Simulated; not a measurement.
# AgBr (Fm-3m): further runs

Runs on AgBr. Level: PBEsol. Tasks: relaxation of cell and atoms.

Everything below comes from runs of the program. Logs are shortened: lines on timing, memory, paths and dates and some standing lists are left out, and cuts for length are marked.

## (1) The crystal as given

Symmetry: Fm-3m, No. 225, cubic system. Conventional cell: a = 5.740 Å, b = 5.740 Å, c = 5.740 Å, α = 90.00°, β = 90.00°, γ = 90.00°. Around Ag (site symmetry m-3m) lie 6 Br at 2.87 Å. Br (site symmetry m-3m) is surrounded by 6 Ag at 2.87 Å.

## (2) Relaxation of cell and atoms, PBEsol

input.yaml reads:

```yaml
crystal:
  lattice:
    - [0.0, 2.87015, 2.87015]
    - [2.87015, 0.0, 2.87015]
    - [2.87015, 2.87015, 0.0]
  atoms:
    - { symbol: Ag, position: [0.0, 0.0, 0.0] }
    - { symbol: Br, position: [0.5, 0.5, 0.5] }
kpoints:
  mp_grid: { grid: [8, 8, 8] }
scf:
  occupations: { method: fermi_dirac, width: 0.05 }
hamiltonian:
  xc: pbesol
  pseudopotentials: { kind: all_electron, lapw: { basis_error: 0.001 } }
output:
  forces: true
  stress: true
relax:
  f_tol: 0.01
  max_steps: 60
  cell: {}
```

Potentials or basis: all-electron LAPW, scalar-relativistic.

Launch:

```bash
$ dft run input.yaml --threads 1 --pin off --max-ram 3072MiB --backend cpu --events-out ev --progress --plain --runs-dir out
```

The program printed:

```text
Warning: RAYON_NUM_THREADS=1 ignored (pool sized by the plan → 1); use --threads N
The last accepted step is kept in <dir> (removed where the run ends without a failure and the disk answers)
LAPW: plane waves up to 7.799 Å⁻¹, error target 1.0e-3 eV per atom; small_component_spin mean_spin; Br in spheres of 1.317 Å, 25 of its electrons in bands, Dirac shells []; Ag in spheres of 1.467 Å, 19 of its electrons in bands, Dirac shells [] (how accurate: hamiltonian.pseudopotentials.lapw.basis_error, Limitations)
Engine: dft, x86_64-unknown-linux-gnu
Pseudopotentials: kind: all_electron
Pseudopotential: Ag, LAPW, valence charge 19, lapw/all_electron/scalar/gaussian/Ag, Koelling and Harmon's equation, gaussian nucleus
Pseudopotential: Br, LAPW, valence charge 25, lapw/all_electron/scalar/gaussian/Br, Koelling and Harmon's equation, gaussian nucleus
Functional definition: PBEsol
  exchange = pbesol_x
  correlation = pbesol_c
Crystal: 2 atoms, lattice volume = 47.287 Å³
Basis set: ecut = 231.75728473038217 eV, 339 PW (Γ), exchange–correlation at level 2
Bands: 27, of which v1, the nominal top of the filled ones, is band 22 counted from 1 (21 counted from 0)
Symmetry: 48 space group operations
Space group: Fm-3m (ITA 225), of the structure as read, at distance tolerance 3.6e-5 Å
k-points: 29 of 512
Non-local potential: Ag, projectors of the file, none
Non-local potential: Br, projectors of the file, none
Initial density: superposition of atomic densities (chi_scale 0.1, normalization cell, long waves kept (reshape's long-wave potential 0.00 eV rms))
Initial wavefunctions: plane waves of lowest kinetic energy (no species holds an atomic orbital)
Functional: x = pbesol(κ = 0.804, μ = 0.12345679012345678), c = pbesol(β = 0.046)
iter 1 solved again at ethr=4.64e-4 eV; its pass at ethr=1.00e-1 eV (dr2=2.04e-1 eV) is discarded
SCF iter   1: F=—  HF=-215467.110263 eV  |F-HF|=—  |Δ(HF+E_count)|=         —  Δρ=1.44e-2  dr2=2.05e-1  ethr=4.64e-4  ⟨swp⟩=2.6  Hψ=5043  notcnv=0
preconditioner: auto → none  [insulator: Δε(μ)=0.376 eV  Ē_g=11.202 eV  σ=0.050 eV  W_gap=0.90  n_scr=14 (ndim 8)  ℏωp=22.9 eV  f_vac=0.088  D(μ)=0.01/eV (n_scr^D=0)  ε∞_Penn≈5.2]
iter 2 solved again at ethr=7.09e-6 eV; its pass at ethr=4.64e-4 eV (dr2=3.12e-3 eV) is discarded
SCF iter   2: F=—  HF=-215467.024438 eV  |F-HF|=—  |Δ(HF+E_count)|=   8.58e-2  Δρ=3.10e-3  dr2=3.13e-3  ethr=7.09e-6  ⟨swp⟩=2.0  Hψ=4012  notcnv=0
SCF iter   3: F=—  HF=-215466.997494 eV  |F-HF|=—  |Δ(HF+E_count)|=   2.69e-2  Δρ=2.55e-3  dr2=4.13e-3  ethr=7.09e-6  ⟨swp⟩=3.0  Hψ=2547  notcnv=0
SCF iter   4: F=—  HF=-215466.996675 eV  |F-HF|=—  |Δ(HF+E_count)|=   8.19e-4  Δρ=7.22e-4  dr2=2.88e-4  ethr=7.09e-6  ⟨swp⟩=2.0  Hψ=2263  notcnv=0
SCF iter   5: F=—  HF=-215466.996701 eV  |F-HF|=—  |Δ(HF+E_count)|=   2.67e-5  Δρ=1.25e-4  dr2=4.17e-6  ethr=6.54e-7  ⟨swp⟩=2.0  Hψ=2263  notcnv=0
SCF iter   6: F=—  HF=-215466.996703 eV  |F-HF|=—  |Δ(HF+E_count)|=   2.01e-6  Δρ=3.15e-5  dr2=3.64e-7  ethr=9.48e-9  ⟨swp⟩=2.2  Hψ=2270  notcnv=0
SCF iter   7: F=-215466.996704 eV  HF=-215466.996704 eV  |F-HF|=6.20e-9  |Δ(HF+E_count)|=   3.39e-7  Δρ=3.28e-6  dr2=3.77e-9  ethr=8.28e-10  ⟨swp⟩=2.9  Hψ=2306  notcnv=0
SCF 1 converged in 7 iterations: F = -215466.996704 eV  dr2 = 3.77e-9
relax step   1: F+E_penalty+E_count = -215466.99670371 eV  Δ(F+E_penalty+E_count) = +0.000e0 eV  max|allowed force component| = 1.170e-29 eV/Å  Δτ_max = 0.0000 Å  P = -1.648 GPa  Ω = 47.287 Å³  (7 SCF iters, accepted)
Crystal: 2 atoms, lattice volume = 45.247 Å³
Basis set: ecut = 238.67109862976287 eV, 339 PW (Γ), exchange–correlation at level 2
Initial density: handed on by an earlier stage of this run
Initial wavefunctions: those handed on with the density
iter 1 solved again at ethr=5.17e-7 eV; its pass at ethr=1.00e-1 eV (dr2=2.27e-4 eV) is discarded
SCF iter   1: F=—  HF=-215467.004670 eV  |F-HF|=—  |Δ(HF+E_count)|=         —  Δρ=5.10e-4  dr2=2.39e-4  ethr=5.17e-7  ⟨swp⟩=4.1  Hψ=4357  notcnv=0
preconditioner: auto → none  [insulator: Δε(μ)=0.495 eV  Ē_g=11.656 eV  σ=0.050 eV  W_gap=0.97  n_scr=14 (ndim 8)  ℏωp=23.4 eV  f_vac=0.086  D(μ)=0.00/eV (n_scr^D=0)  ε∞_Penn≈5.0]
iter 2 solved again at ethr=2.55e-8 eV; its pass at ethr=5.17e-7 eV (dr2=1.12e-5 eV) is discarded
SCF iter   2: F=—  HF=-215467.004606 eV  |F-HF|=—  |Δ(HF+E_count)|=   6.38e-5  Δρ=1.32e-4  dr2=1.12e-5  ethr=2.55e-8  ⟨swp⟩=2.0  Hψ=3853  notcnv=0
SCF iter   3: F=—  HF=-215467.004606 eV  |F-HF|=—  |Δ(HF+E_count)|=   5.26e-7  Δρ=8.10e-5  dr2=5.61e-6  ethr=2.55e-8  ⟨swp⟩=2.0  Hψ=2257  notcnv=0
SCF iter   4: F=—  HF=-215467.004605 eV  |F-HF|=—  |Δ(HF+E_count)|=   4.97e-7  Δρ=1.49e-5  dr2=9.52e-8  ethr=1.28e-8  ⟨swp⟩=2.0  Hψ=2257  notcnv=0
SCF iter   5: F=-215467.004605 eV  HF=-215467.004605 eV  |F-HF|=2.42e-9  |Δ(HF+E_count)|=   1.82e-7  Δρ=3.58e-6  dr2=7.39e-9  ethr=2.16e-10  ⟨swp⟩=3.0  Hψ=2445  notcnv=0
SCF 2 converged in 5 iterations: F = -215467.004605 eV  dr2 = 7.39e-9
relax step   2: F+E_penalty+E_count = -215467.00460492 eV  Δ(F+E_penalty+E_count) = -7.901e-3 eV  max|allowed force component| = 1.134e-30 eV/Å  Δτ_max = 0.0000 Å  P = +0.510 GPa  Ω = 45.247 Å³  (5 SCF iters, accepted)
Crystal: 2 atoms, lattice volume = 45.713 Å³
Basis set: ecut = 237.04721736442986 eV, 339 PW (Γ), exchange–correlation at level 2
iter 1 solved again at ethr=1.71e-8 eV; its pass at ethr=1.00e-1 eV (dr2=7.52e-6 eV) is discarded
SCF iter   1: F=—  HF=-215467.005284 eV  |F-HF|=—  |Δ(HF+E_count)|=         —  Δρ=1.06e-4  dr2=1.04e-5  ethr=1.71e-8  ⟨swp⟩=5.0  Hψ=4476  notcnv=0
preconditioner: auto → none  [insulator: Δε(μ)=0.500 eV  Ē_g=11.601 eV  σ=0.050 eV  W_gap=0.97  n_scr=14 (ndim 8)  ℏωp=23.3 eV  f_vac=0.090  D(μ)=0.00/eV (n_scr^D=0)  ε∞_Penn≈5.0]
iter 2 solved again at ethr=1.28e-9 eV; its pass at ethr=1.71e-8 eV (dr2=5.61e-7 eV) is discarded
SCF iter   2: F=—  HF=-215467.005281 eV  |F-HF|=—  |Δ(HF+E_count)|=   3.11e-6  Δρ=2.91e-5  dr2=5.61e-7  ethr=1.28e-9  ⟨swp⟩=2.0  Hψ=3856  notcnv=0
SCF iter   3: F=—  HF=-215467.005281 eV  |F-HF|=—  |Δ(HF+E_count)|=   6.90e-9  Δρ=1.61e-5  dr2=2.26e-7  ethr=1.28e-9  ⟨swp⟩=2.0  Hψ=2260  notcnv=0
SCF iter   4: F=-215467.005281 eV  HF=-215467.005281 eV  |F-HF|=4.28e-8  |Δ(HF+E_count)|=   9.84e-9  Δρ=2.79e-6  dr2=3.04e-9  ethr=5.14e-10  ⟨swp⟩=2.0  Hψ=2260  notcnv=0
SCF 3 converged in 4 iterations: F = -215467.005281 eV  dr2 = 3.04e-9
relax step   3: F+E_penalty+E_count = -215467.00528090 eV  Δ(F+E_penalty+E_count) = -6.760e-4 eV  max|allowed force component| = 9.006e-30 eV/Å  Δτ_max = 0.0000 Å  P = -0.039 GPa  Ω = 45.713 Å³  (4 SCF iters, accepted)
iter 1 solved again at ethr=6.89e-12 eV; its pass at ethr=1.00e-1 eV (dr2=3.03e-9 eV) is discarded
SCF iter   1: F=—  HF=-215467.005282 eV  |F-HF|=—  |Δ(HF+E_count)|=         —  Δρ=2.80e-6  dr2=3.04e-9  ethr=6.89e-12  ⟨swp⟩=4.4  Hψ=3963  notcnv=0
preconditioner: auto → none  [insulator: Δε(μ)=0.499 eV  Ē_g=11.601 eV  σ=0.050 eV  W_gap=0.97  n_scr=14 (ndim 8)  ℏωp=23.3 eV  f_vac=0.090  D(μ)=0.00/eV (n_scr^D=0)  ε∞_Penn≈5.0]
SCF iter   2: F=-215467.005281 eV  HF=-215467.005281 eV  |F-HF|=1.35e-8  |Δ(HF+E_count)|=   3.77e-7  Δρ=2.73e-6  dr2=6.65e-9  ethr=6.89e-12  ⟨swp⟩=3.0  Hψ=2495  notcnv=0
SCF 4 converged in 2 iterations: F = -215467.005281 eV  dr2 = 6.65e-9
relax step   4: F+E_penalty+E_count = -215467.00528115 eV  Δ(F+E_penalty+E_count) = -2.494e-7 eV  max|allowed force component| = 5.719e-30 eV/Å  Δτ_max = 0.0000 Å  P = -0.039 GPa  Ω = 45.713 Å³  stress off target by 3.88e-2 GPa  SCF on the basis re-selected at this cell (its energy is not comparable with the rows above)  (2 SCF iters)
basis re-selected at this cell: Δ(F+E_penalty+E_count) = -2.494e-7 eV, ΔP = -0.000 GPa vs the last step (what re-selecting the basis moved, after the strain that the cell walked since its last selection, with what the two solves' SCF thresholds leave and, on support functions, any second-order correction that the steps lacked; it is no measure of the basis error at this ecutwfc). This SCF's stress stands 3.88e-2 GPa from its target on what of the cell is left free (relax.cell.stress_tol is 5.00e-2 GPa) and its largest allowed force component is 5.72e-30 eV/Å (relax.f_tol is 1.00e-2 eV/Å): within both
SCF converged after 2 iterations
Free energy (F): -215467.005281 eV
Harris-Foulkes:  -215467.005281 eV  (|F-HF|=1.35e-8)
Internal energy: -215467.005211 eV  (E = F + TS)
E sigma→0 (E₀):  -215467.005246 eV
Entropy (-TS):   -0.000070 eV (-0.035 meV/atom)
Fermi energy:    10.911893 eV
--- Per-component energies (eV) ---
  E_band       = -2188.881766
  E_kinetic    = 223816.583454
  E_xc         = -6461.700906
  E_electrostatic = -432821.887759  (all electrons and nuclei)
  E_smearing   = -0.000070  (= −TS)
  E_closure    = 0.000000  (closes the sum)
  E_atoms      = -215461.340682  (free atoms, spherical and without spin; not in F)
  Σ components = -215467.005281   (vs F -215467.005281, Δ=0.00e0)
  Basis errors (estimates in eV, not in F): energy 3.8e-4 per atom: plane waves 3.6e-4 (2.0e-4 summed), levels above the bands 4.2e-80, relativity 1.9e-8, radial functions 1.2e-5, core shells 4.3e-7; eigenvalues (radial functions only) 2.5e-6; not estimated: angular momenta, meshes, grids; target (lapw.basis_error) 1.0e-3; muffin-tin radii Br 1.302 Å, Ag 1.451 Å
--- Forces (eV/Å), atoms counted from 1 ---
  atom   1  Ag    -0.00000000     0.00000000    -0.00000000
  atom   2  Br     0.00000000    -0.00000000     0.00000000
  max |Σ_I F_I| component: 1.06e-29 eV/Å
--- Stress (GPa, compression-positive) ---
       -0.038767      -0.000000      -0.000000
       -0.000000      -0.038767      -0.000000
       -0.000000      -0.000000      -0.038767
  P = ⅓ Tr σ = -0.0388 GPa (-0.388 kbar)
--- Relaxed structure (3 steps of the walk, 3 accepted, 1 SCFs on fresh bases) ---
  F+E_penalty+E_count = -215467.00528115 eV   max|allowed force component| = 5.719e-30 eV/Å   (the final SCF, on the basis selected at the relaxed cell)
  cell:  # Å, volume = 45.7132 Å³
    - [-5.764139612213136e-34, 2.8379442562668724, 2.8379442562668724]
    - [2.8379442562668724, -4.23552800234446e-34, 2.8379442562668724]
    - [2.8379442562668724, 2.8379442562668724, -1.9107645123358462e-35]
  atoms:
    - { symbol: Ag, position: [8.275921460821194e-34, -6.486533036859859e-34, -6.933880142850236e-34] }
    - { symbol: Br, position: [0.49999999999999994, 0.49999999999999994, 0.49999999999999994] }
```

It took 20 s on 1 thread of Intel Xeon Platinum 8375C at 2.90GHz (Ice Lake), shared host; peak memory 0.36 GiB.

Results:

- Free energy: -215467.0053 eV
- Relaxed volume: 22.86 Å³/atom
- Relaxed cell: a = 4.013 Å, b = 4.013 Å, c = 4.013 Å, α = 60.00°, β = 60.00°, γ = 60.00°
- Space group after relaxing (to 0.05 Å): Fm-3m (No. 225)
- Energy gained by relaxing: 4.3 meV/atom
- Ionic steps: 4
- Pressure after relaxing: 0.0 GPa
- Band gap on the k mesh: 0.50 eV

The path:
```
step  energy change (eV)  largest force (eV/Å)  volume (Å³)
   1              0.0000                0.0000        47.29
   2             -0.0079                0.0000        45.25
   3             -0.0086                0.0000        45.71
   4             -0.0086                0.0000        45.71
```

Final structure:
```xyz
2
Lattice="0.0000 2.8379 2.8379 2.8379 0.0000 2.8379 2.8379 2.8379 0.0000" Properties=species:S:1:pos:R:3 pbc="T T T"
Ag    0.0000    0.0000    0.0000
Br    2.8379    2.8379    2.8379
```

## (3) Relaxation of cell and atoms, PBEsol, target pressure 5 GPa, at which the enthalpy is minimised

input.yaml: that of step 2 with these lines changed.

```diff
@@ -21,2 +21,2 @@
   max_steps: 60
-  cell: {}
+  cell: { p_target: 5 }
```

Potentials or basis: all-electron LAPW, scalar-relativistic.

Launch:

```bash
$ dft run input.yaml --threads 1 --pin off --max-ram 3072MiB --backend cpu --events-out ev --progress --plain --runs-dir out
```

Run time: 27 s. Hardware: 1 thread of Intel Xeon Platinum 8375C at 2.90GHz (Ice Lake), shared host; peak memory 0.36 GiB.

Results (log left out):

| Property | Result |
| --- | --- |
| Free energy | -215466.9563 eV |
| Relaxed volume | 21.13 Å³/atom |
| Relaxed cell | a = 3.910 Å, b = 3.910 Å, c = 3.910 Å, α = 60.00°, β = 60.00°, γ = 60.00° |
| Space group after relaxing (to 0.05 Å) | Fm-3m (No. 225) |
| Energy change on relaxing (the enthalpy is what falls) | +20.2 meV/atom |
| Ionic steps | 6 |
| Pressure after relaxing | 5.0 GPa |
| Band gap on the k mesh | 0.51 eV |

Step by step:
```csv
step,energy change (eV),largest force (eV/Å),volume (Å³)
1,0.0000,0.0000,47.29
2,0.1074,0.0000,40.65
3,0.0293,0.0000,42.65
4,0.0396,0.0000,42.29
5,0.0405,0.0000,42.27
6,0.0405,0.0000,42.27
```

Final structure:
```
Ag Br
1.0
     0.00000    2.76477    2.76477
     2.76477    0.00000    2.76477
     2.76477    2.76477    0.00000
Ag Br
1 1
Cartesian
  0.0000 0.0000 0.0000
  2.7648 2.7648 2.7648
```

A k mesh can miss the band edges.

## (4) Relaxation of cell and atoms, PBEsol, target pressure 10 GPa, at which the enthalpy is minimised

input.yaml: that of step 3 with these lines changed.

```diff
@@ -21,2 +21,2 @@
   max_steps: 60
-  cell: { p_target: 5 }
+  cell: { p_target: 10 }
```

Launch:

```bash
$ dft run input.yaml --threads 1 --pin off --max-ram 3072MiB --backend cpu --events-out ev --progress --plain --runs-dir out
```

It took 26 s on 1 thread of Intel Xeon Platinum 8375C at 2.90GHz (Ice Lake), shared host; peak memory 0.36 GiB.

Results (log left out):

```yaml
Free_energy: -215466.8503 eV
Relaxed_volume: 19.98 Å³/atom
Relaxed_cell: a = 3.838 Å, b = 3.838 Å, c = 3.838 Å, α = 60.00°, β = 60.00°, γ = 60.00°
Space_group_after_relaxing_to_0.05_Å: Fm-3m (No. 225)
Energy_change_on_relaxing_the_enthalpy_is_what_falls: +73.2 meV/atom
Ionic_steps: 5
Pressure_after_relaxing: 10.0 GPa
Band_gap_on_the_k_mesh: 0.54 eV
```

The path:
```csv
step,energy change (eV),largest force (eV/Å),volume (Å³)
1,0.0000,0.0000,47.29
2,0.1044,0.0000,40.70
3,0.1631,0.0000,39.70
4,0.1464,0.0000,39.96
5,0.1464,0.0000,39.96
```

Final structure:
```yaml
crystal:
  lattice:
    - [0.00000, 2.71356, 2.71356]
    - [2.71356, 0.00000, 2.71356]
    - [2.71356, 2.71356, 0.00000]
  atoms:
    - { symbol: Ag, position: [0.00000, 0.00000, 0.00000] }
    - { symbol: Br, position: [0.50000, 0.50000, 0.50000] }
```

Caveat: the volume moved by over 15 %. A k mesh can miss the band edges.

## (5) Relaxation of cell and atoms, PBEsol, target pressure 20 GPa, at which the enthalpy is minimised

input.yaml: that of step 4 with these lines changed.

```diff
@@ -21,2 +21,2 @@
   max_steps: 60
-  cell: { p_target: 10 }
+  cell: { p_target: 20 }
```

Launch:

```bash
$ dft run input.yaml --threads 1 --pin off --max-ram 3072MiB --backend cpu --events-out ev --progress --plain --runs-dir out
```

Wall time 38 s (1 thread of Intel Xeon Platinum 8375C at 2.90GHz (Ice Lake), shared host); peak memory 0.36 GiB.

Results (log left out):

```yaml
Free_energy: -215466.5644 eV
Relaxed_volume: 18.42 Å³/atom
Relaxed_cell: a = 3.735 Å, b = 3.735 Å, c = 3.735 Å, α = 60.00°, β = 60.00°, γ = 60.00°
Space_group_after_relaxing_to_0.05_Å: Fm-3m (No. 225)
Energy_change_on_relaxing_the_enthalpy_is_what_falls: +216.2 meV/atom
Ionic_steps: 6
Pressure_after_relaxing: 20.0 GPa
Band_gap_on_the_k_mesh: 0.63 eV
```

Step by step:
| step | energy change (eV) | largest force (eV/Å) | volume (Å³) |
| --- | --- | --- | --- |
| 1 | 0.0000 | 0.0000 | 47.29 |
| 2 | 0.1044 | 0.0000 | 40.70 |
| 3 | 0.7196 | 0.0000 | 34.92 |
| 4 | 0.3924 | 0.0000 | 37.16 |
| 5 | 0.4323 | 0.0000 | 36.83 |
| 6 | 0.4323 | 0.0000 | 36.83 |

Final structure:
```
Ag Br
1.0
     0.00000    2.64074    2.64074
     2.64074    0.00000    2.64074
     2.64074    2.64074    0.00000
Ag Br
1 1
Direct
  0.00000 0.00000 0.00000
  0.50000 0.50000 0.50000
```

Caveat: the volume moved by over 15 %. Expect the measured gap to be larger: semilocal functionals such as PBEsol lack the derivative discontinuity.

## (6) Relaxation of cell and atoms, PBEsol, target pressure 30 GPa, at which the enthalpy is minimised

input.yaml: that of step 5 with these lines changed.

```diff
@@ -21,2 +21,2 @@
   max_steps: 60
-  cell: { p_target: 20 }
+  cell: { p_target: 30 }
```

Potentials or basis: all-electron LAPW, scalar-relativistic.

Launch:

```bash
$ dft run input.yaml --threads 1 --pin off --max-ram 3072MiB --backend cpu --events-out ev --progress --plain --runs-dir out
```

Run time: 28 s. Hardware: 1 thread of Intel Xeon Platinum 8375C at 2.90GHz (Ice Lake), shared host; peak memory 0.36 GiB.

Results (log left out):

```
Free energy                                            : -215466.2317 eV
Relaxed volume                                         : 17.34 Å³/atom
Relaxed cell                                           : a = 3.660 Å, b = 3.660 Å, c = 3.660 Å, α = 60.00°, β = 60.00°, γ = 60.00°
Space group after relaxing (to 0.05 Å)                 : Fm-3m (No. 225)
Energy change on relaxing (the enthalpy is what falls) : +382.5 meV/atom
Ionic steps                                            : 6
Pressure after relaxing                                : 30.0 GPa
Band gap on the k mesh                                 : 0.65 eV
```

The path:
| step | energy change (eV) | largest force (eV/Å) | volume (Å³) |
| --- | --- | --- | --- |
| 1 | 0.0000 | 0.0000 | 47.29 |
| 2 | 0.1044 | 0.0000 | 40.70 |
| 3 | 0.7492 | 0.0000 | 34.76 |
| 4 | 0.7694 | 0.0000 | 34.65 |
| 5 | 0.7650 | 0.0000 | 34.68 |
| 6 | 0.7650 | 0.0000 | 34.68 |

Final structure:
```
Ag Br
1.0
     0.00000    2.58819    2.58819
     2.58819    0.00000    2.58819
     2.58819    2.58819    0.00000
Ag Br
1 1
Direct
  0.00000 0.00000 0.00000
  0.50000 0.50000 0.50000
```

Caveat: the volume moved by over 15 %.

## (7) Summary

```tsv
cell	gap on the mesh (eV)	pressure (GPa)
relaxed	0.50	0.0
relaxed to 5 GPa	0.51	5.0
relaxed to 10 GPa	0.54	10.0
relaxed to 20 GPa	0.63	20.0
relaxed to 30 GPa	0.65	30.0
```

Alike in all rows: task relaxation of cell and atoms; level PBEsol; potentials or basis all-electron LAPW, scalar-relativistic; no spin polarisation; k mesh 8 × 8 × 8; smearing fermi-dirac 0.05 eV; basis error allowed 0.001 eV/atom.

Caveats: the volume moved by over 15 % (some runs).

Compare energies only between runs with the same functional and basis.
